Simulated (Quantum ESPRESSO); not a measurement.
# Al (P-1) in Quantum ESPRESSO: further runs, part 2 of 2

Quantum ESPRESSO 7.5.

### 4 Single point, PBEsol+D3(BJ)

File run.py:

```python
import numpy as np
from ase.calculators.espresso import Espresso, EspressoProfile
from ase.io import read

atoms = read('Al.cif')

input_data = {
    'control': {'calculation': 'scf', 'prefix': 'pwscf', 'outdir': './tmp', 'tprnfor': True, 'tstress': True, 'disk_io': 'nowf'},
    'system': {'ecutwfc': 40.0, 'nbnd': 8, 'input_dft': 'pbesol', 'occupations': 'smearing', 'smearing': 'mp', 'degauss': 0.00734986, 'vdw_corr': 'grimme-d3', 'dftd3_version': 4},
    'electrons': {'conv_thr': 4e-10, 'electron_maxstep': 120, 'mixing_beta': 0.5},
}
pseudopotentials = {'Al': 'Al.upf'}
profile = EspressoProfile(command='pw.x', pseudo_dir='pseudo')
dft = Espresso(profile=profile, input_data=input_data, pseudopotentials=pseudopotentials, kpts=(8, 8, 8), koffset=(0, 0, 0))
atoms.calc = dft

print(f'energy {atoms.get_potential_energy():.8f} eV')
print('forces (eV/A)')
print(np.round(atoms.get_forces(), 6))
print('stress (eV/A^3, Voigt)')
print(np.round(atoms.get_stress(), 8))
print(f'Fermi level {dft.get_fermi_level():.4f} eV')
```

File Al.cif:

```cif
data_Al
_cell_length_a 3.18243738
_cell_length_b 3.18243738
_cell_length_c 3.18243738
_cell_angle_alpha 90.00000000
_cell_angle_beta 90.00000000
_cell_angle_gamma 90.00000000
_space_group_name_H-M_alt 'P1'
_space_group_name_Hall 'P 1'
_space_group_IT_number 1
loop_
_space_group_symop_operation_xyz
'x,y,z'
loop_
_atom_site_label
_atom_site_type_symbol
_atom_site_symmetry_multiplicity
_atom_site_Wyckoff_symbol
_atom_site_fract_x
_atom_site_fract_y
_atom_site_fract_z
_atom_site_occupancy
Al1 Al 1 a 0.6754911700 0.5651724500 0.5358184800 1
Al2 Al 1 a 0.8245088300 0.9348275500 0.9641815200 1
```

Potentials or basis: PseudoDojo 0.4 SR PBE stringent.

Launch:

```
OMP_NUM_THREADS=1 python run.py
```

What it wrote:

```text
energy -121.87491736 eV
forces (eV/A)
[[-4.763186 -8.708898 -6.648197]
 [ 4.763186  8.708898  6.648197]]
stress (eV/A^3, Voigt)
[ 0.0305774  -0.37299235 -0.52575541 -0.19376156 -0.10588377 -0.13990978]
Fermi level 7.7651 eV
```

espresso.pwi:

```text
&CONTROL
   calculation      = 'scf'
   tstress          = .true.
   tprnfor          = .true.
   outdir           = './tmp'
   prefix           = 'pwscf'
   disk_io          = 'nowf'
   pseudo_dir       = 'pseudo'
/
&SYSTEM
   nbnd             = 8
   ecutwfc          = 40.0
   occupations      = 'smearing'
   degauss          = 0.00734986
   smearing         = 'mp'
   input_dft        = 'pbesol'
   vdw_corr         = 'grimme-d3'
   dftd3_version    = 4
   ntyp             = 1
   nat              = 2
   ibrav            = 0
/
&ELECTRONS
   electron_maxstep = 120
   conv_thr         = 4e-10
   mixing_beta      = 0.5
/
&IONS
/
&CELL
/
&FCP
/
&RISM
/
ATOMIC_SPECIES
Al 26.9815385 Al.upf

K_POINTS automatic
8 8 8  0 0 0

CELL_PARAMETERS angstrom
3.18243738000000 0.00000000000000 0.00000000000000
0.00000000000000 3.18243738000000 0.00000000000000
0.00000000000000 0.00000000000000 3.18243738000000

ATOMIC_POSITIONS angstrom
Al 2.1497083493 1.7986259310 1.7052087596  
Al 2.6239477207 2.9750301390 3.0684473104
```

espresso.pwo:

```text
This program is part of the open-source Quantum ESPRESSO suite
     for quantum simulation of materials; please cite
         "P. Giannozzi et al., J. Phys.:Condens. Matter 21 395502 (2009);
         "P. Giannozzi et al., J. Phys.:Condens. Matter 29 465901 (2017);
         "P. Giannozzi et al., J. Chem. Phys. 152 154105 (2020);
     in publications or presentations arising from this work. More details at

Warning: card &CELL ignored
Warning: card &FCP ignored
Warning: card &RISM ignored

     IMPORTANT: XC functional enforced from input :
     Exchange-correlation= PBESOL
                           (   1   4  10   8   0   0   0)
     Any further DFT definition will be discarded
     Please, verify this is what you really want

     Message from routine setup:
     using ibrav=0 with symmetry is DISCOURAGED, use correct ibrav instead

     G-vector sticks info
     --------------------
     sticks:   dense  smooth     PW     G-vecs:    dense   smooth      PW
     Sum         465     465    145                 7441     7441    1357

     Using Slab Decomposition

     bravais-lattice index     =            0
     lattice parameter (alat)  =       6.0139  a.u.
     unit-cell volume          =     217.5085 (a.u.)^3
     number of atoms/cell      =            2
     number of atomic types    =            1
     number of electrons       =         6.00
     number of Kohn-Sham states=            8
     kinetic-energy cutoff     =      40.0000  Ry
     charge density cutoff     =     160.0000  Ry
     scf convergence threshold =      4.0E-10
     mixing beta               =       0.5000
     number of iterations used =            8  plain     mixing
     Exchange-correlation= PBESOL
                           (   1   4  10   8   0   0   0)

     celldm(1)=   6.013935  celldm(2)=   0.000000  celldm(3)=   0.000000
     celldm(4)=   0.000000  celldm(5)=   0.000000  celldm(6)=   0.000000

     crystal axes: (cart. coord. in units of alat)
               a(1) = (   1.000000   0.000000   0.000000 )
               a(2) = (   0.000000   1.000000   0.000000 )
               a(3) = (   0.000000   0.000000   1.000000 )

     reciprocal axes: (cart. coord. in units 2 pi/alat)
               b(1) = (  1.000000  0.000000  0.000000 )
               b(2) = (  0.000000  1.000000  0.000000 )
               b(3) = (  0.000000  0.000000  1.000000 )

     PseudoPot. # 1 for Al read from file:
     Al.upf
     Pseudo is Norm-conserving + core correction, Zval =  3.0
     Generated using ONCVPSP code by D. R. Hamann
     Using radial grid of 1876 points,  6 beta functions with:
                l(1) =   0
                l(2) =   0
                l(3) =   1
                l(4) =   1
                l(5) =   2
                l(6) =   2

     atomic species   valence    mass     pseudopotential
     Al                3.00    26.98154     Al( 1.00)

      2 Sym. Ops., with inversion, found ( 1 have fractional translation)

   Cartesian axes

     site n.     atom                  positions (alat units)
         1        Al     tau(   1) = (   0.6754912   0.5651724   0.5358185  )
         2        Al     tau(   2) = (   0.8245088   0.9348276   0.9641815  )

     --------------------------------------------
     DFT-D3 Dispersion Correction (3-body terms):
     --------------------------------------------
       Reference C6 values for interpolation:

         atom   Coordination number   C6
         Al         0.000          1081.08
         Al         0.965           875.51
         Al         1.931           513.50
         Al         2.915           307.19

       Values used:

         atom   Coordination number  R0_AB[au]  C6      C8
         Al         6.166            3.789    307.19  29441.29
         Al         6.166            3.789    307.19  29441.29

         Molecular C6 ( Ry / a.u.^6 ) =      1228.76

     number of k points=   260  Methfessel-Paxton smearing, width (Ry)=  0.0073

     Number of k-points >= 100: set verbosity='high' to print them.

     Dense  grid:     7441 G-vectors     FFT dimensions: (  30,  30,  30)

     Initial potential from superposition of free atoms

     starting charge       5.9951, renormalised to       6.0000
     Starting wfcs are    8 randomized atomic wfcs

     Self-consistent Calculation

     iteration #  1     ecut=    40.00 Ry     beta= 0.50
     Davidson diagonalization with overlap
     ethr =  1.00E-02,  avg # of iterations =  6.5

     Threshold (ethr) on eigenvalues was too large:
     Diagonalizing with lowered threshold

     Davidson diagonalization with overlap
     ethr =  9.66E-04,  avg # of iterations =  1.1

     total energy              =      -8.95188184 Ry
     estimated scf accuracy    <       0.06024753 Ry

     iteration #  2     ecut=    40.00 Ry     beta= 0.50
     Davidson diagonalization with overlap
     ethr =  1.00E-03,  avg # of iterations =  1.2

     total energy              =      -8.95740781 Ry
     estimated scf accuracy    <       0.00320328 Ry

     iteration #  3     ecut=    40.00 Ry     beta= 0.50
     Davidson diagonalization with overlap
     c_bands:  1 eigenvalues not converged
     ethr =  5.34E-05,  avg # of iterations =  5.0

     total energy              =      -8.95759477 Ry
     estimated scf accuracy    <       0.00031014 Ry

     iteration #  4     ecut=    40.00 Ry     beta= 0.50
     Davidson diagonalization with overlap
     c_bands:  1 eigenvalues not converged
     c_bands:  1 eigenvalues not converged
     ethr =  5.17E-06,  avg # of iterations =  4.3

     total energy              =      -8.95763876 Ry
     estimated scf accuracy    <       0.00000555 Ry

     iteration #  5     ecut=    40.00 Ry     beta= 0.50
     Davidson diagonalization with overlap
     ethr =  9.25E-08,  avg # of iterations =  2.8

     total energy              =      -8.95764192 Ry
     estimated scf accuracy    <       0.00000034 Ry

     iteration #  6     ecut=    40.00 Ry     beta= 0.50
     Davidson diagonalization with overlap
     ethr =  5.60E-09,  avg # of iterations =  2.2

     total energy              =      -8.95764199 Ry
     estimated scf accuracy    <       0.00000005 Ry

     iteration #  7     ecut=    40.00 Ry     beta= 0.50
     Davidson diagonalization with overlap
     ethr =  8.00E-10,  avg # of iterations =  1.7

     total energy              =      -8.95764199 Ry
     estimated scf accuracy    <          6.6E-10 Ry

     iteration #  8     ecut=    40.00 Ry     beta= 0.50
     Davidson diagonalization with overlap
     ethr =  1.10E-11,  avg # of iterations =  3.9

     End of self-consistent calculation

     Number of k-points >= 100: set verbosity='high' to print the bands.

     the Fermi energy is     7.7651 ev

!    total energy              =      -8.95764199 Ry
     estimated scf accuracy    <          2.3E-10 Ry
     smearing contrib. (-TS)   =      -0.00002049 Ry
     internal energy E=F+TS    =      -8.95762150 Ry

     The total energy is F=E-TS. E is the sum of the following terms:
     one-electron contribution =       5.42839980 Ry
     hartree contribution      =       0.25515505 Ry
     xc contribution           =      -4.48129247 Ry
     ewald contribution        =     -10.11462880 Ry
     DFT-D3 Dispersion         =      -0.04525508 Ry

     convergence has been achieved in   8 iterations

     Forces acting on atoms (cartesian axes, Ry/au):

     atom    1 type  1   force =    -0.18525845   -0.33872225   -0.25857371
     atom    2 type  1   force =     0.18525845    0.33872225    0.25857371

     Total force =     0.657136     Total SCF correction =     0.000003

     Computing stress (Cartesian axis) and pressure

          total   stress  (Ry/bohr**3)                   (kbar)     P=      463.65
  -0.00033303   0.00152381   0.00115322          -48.99      224.16      169.64
   0.00152381   0.00406240   0.00211033          224.16      597.60      310.44
   0.00115322   0.00211033   0.00572620          169.64      310.44      842.35

=------------------------------------------------------------------------------=
   JOB DONE.
=------------------------------------------------------------------------------=
```

Wall time 35 s (1 thread of Intel Xeon Platinum 8259CL at 2.50GHz (Skylake/Cascade Lake), shared host); peak memory 0.08 GiB.

What came out:

```
Free energy            : -121.8749 eV
Pressure               : 46.4 GPa
Largest force          : 11.947 eV/Å
Band gap on the k mesh : none (metal or under the smearing width)
```

Forces in eV/Å, atoms in the order of the input:
```
Al  -4.763 -8.709 -6.648
Al   4.763  8.709  6.648
```

Stress tensor (GPa, compression positive):
```
-4.90 22.42 16.96
22.42 59.76 31.04
16.96 31.04 84.24
```

Levels at points of the mesh, in eV from the Fermi level:
| k point | band 1 | band 2 | band 3 | band 4 | band 5 | band 6 |
| --- | --- | --- | --- | --- | --- | --- |
| (0.00, 0.00, 0.00) | -11.30 | 1.36 | 1.80 | 2.03 | 2.19 | 3.50 |
| (0.00, 0.00, -0.50) | -8.08 | -7.38 | 4.13 | 4.73 | 5.16 | 5.37 |
| (0.00, -0.50, -0.50) | -5.30 | -4.82 | -3.67 | -3.01 | 7.15 | 8.14 |
| (-0.50, -0.50, -0.50) | -3.34 | -3.11 | -1.29 | -0.59 | -0.09 | 0.77 |
| (-0.50, 0.00, 0.00) | -9.03 | -5.97 | 2.89 | 3.40 | 3.40 | 7.11 |
| (0.00, -0.50, 0.00) | -8.33 | -7.06 | 3.34 | 4.41 | 5.23 | 5.52 |
| (-0.50, 0.00, 0.50) | -5.86 | -5.26 | -2.94 | -1.99 | 5.59 | 6.97 |
| (-0.50, 0.50, 0.00) | -6.08 | -4.97 | -3.24 | -1.58 | 4.66 | 7.22 |

Caveat: the potentials were made for another functional, which shifts forces and pressure; the pressure on the cell as given is tens of GPa; pairwise dispersion overbinds metals, which lowers pressure and volume.

### 5 Summary

| task | level | potentials or basis | cell | k mesh | cutoff (eV) | smearing | mixing beta | most ionic steps | forc conv thr | etot conv thr | ion dynamics | other keys | gap on the mesh (eV) | pressure (GPa) | largest force (eV/Å) |
| --- | --- | --- | --- | --- | --- | --- | --- | --- | --- | --- | --- | --- | --- | --- | --- |
| relaxation of cell and atoms | RPBE+D3(BJ) | GBRV 1.5 LDA | relaxed to 0.3 kbar | 7 × 7 × 7 | 612 | gaussian 0.136 eV | 0.5 | 40 | 0.0004 Ry/bohr | 1e-05 Ry | bfgs | - | none | 0.0 | - |
| relaxation of the atoms | PBE+D3(BJ) | PseudoDojo 0.4.1 SR PBE standard | atoms relaxed | 8 × 8 × 8 | 544 | gaussian 0.025 eV | 0.2 | - | - | - | - | mixing_beta = 0.2; smearing = gaussian; width = 0.025 | none | 1.0 | 0.02 |
| single point | PBEsol+D3(BJ) | PseudoDojo 0.4 SR PBE stringent | as given | 8 × 8 × 8 | 544 | methfessel-paxton 0.1 eV | 0.5 | - | - | - | - | - | none | 46.4 | 11.95 |

Alike in all rows: no spin polarisation.

Caveats: pairwise dispersion overbinds metals, which lowers pressure and volume; the potentials were made for another functional, which shifts forces and pressure (some runs); the pressure on the cell as given is tens of GPa (some runs).

Absolute energies hang on the potentials; compare differences alone.
